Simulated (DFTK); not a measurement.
Si:

```xyz
2
Lattice="0.0000 2.7219 2.7219 2.7219 0.0000 2.7219 2.7219 2.7219 0.0000" Properties=species:S:1:pos:R:3 pbc="T T T"
Si    2.7219    2.7219    2.7219
Si    4.0828    4.0828    4.0828
```

Base run:

| Quantity | Value |
| --- | --- |
| Program | DFTK 0.8.2 |
| Functional | PBE |
| Potentials or basis | cp2k.nc.sr.pbe.v0_1.semicore.gth (PBE, GTH) |
| Cutoff | 789 eV |
| k mesh | 8 × 8 × 8 |
| Occupations | fermi-dirac, width 0.05 eV |
| Spin | no spin polarisation |

Its results: band gap on the k mesh 0.63 eV, indirect (least direct gap 2.57 eV); pressure 0.8 GPa.

Question: After a change of settings the same cell gave: band gap on the k mesh 0.62 eV, indirect (least direct gap 2.55 eV); pressure 1.3 GPa. Which change was it?
A. potentials or basis from cp2k.nc.sr.pbe.v0_1.semicore.gth (PBE, GTH) to dojo.nc.sr.pbe.v0_5.stringent.upf (PBE); cutoff from 789 eV to 490 eV
B. functional from PBE to PBEsol; potentials or basis from cp2k.nc.sr.pbe.v0_1.semicore.gth (PBE, GTH) to dojo.nc.sr.pbesol.v0_4_1.standard.upf (PBEsol); cutoff from 789 eV to 653 eV
C. functional from PBE to PBEsol; potentials or basis from cp2k.nc.sr.pbe.v0_1.semicore.gth (PBE, GTH) to cp2k.nc.sr.pbe.v0_1.largecore.gth (PBE, GTH); cutoff from 789 eV to 571 eV
D. functional from PBE to r2SCAN; potentials or basis from cp2k.nc.sr.pbe.v0_1.semicore.gth (PBE, GTH) to cp2k.nc.sr.pbe.v0_1.largecore.gth (PBE, GTH); cutoff from 789 eV to 735 eV

Answer: A.

Caveats: GTH potentials come without recommended cutoffs, and this one wasn't checked for convergence (some runs).

Not every run made on this cell is shown here.

Timing: 14 timed runs behind this (inputs of 2 atoms) needed 28 s to 21 min of wall time each (median 59 s), on one thread of various AMD EPYC and Intel Xeon processors. Of these: PBEsol single point, 35 s; PBEsol band structure, 36 s; PBE single point, 42 s; PBE band structure (5 runs), 48 s to 2.6 min each; r2SCAN band structure (2 runs), 2.5 to 2.8 min each. Launch command: `julia --threads=1 run.jl`. Each time covers all that its run computed. The hosts were shared with other jobs.
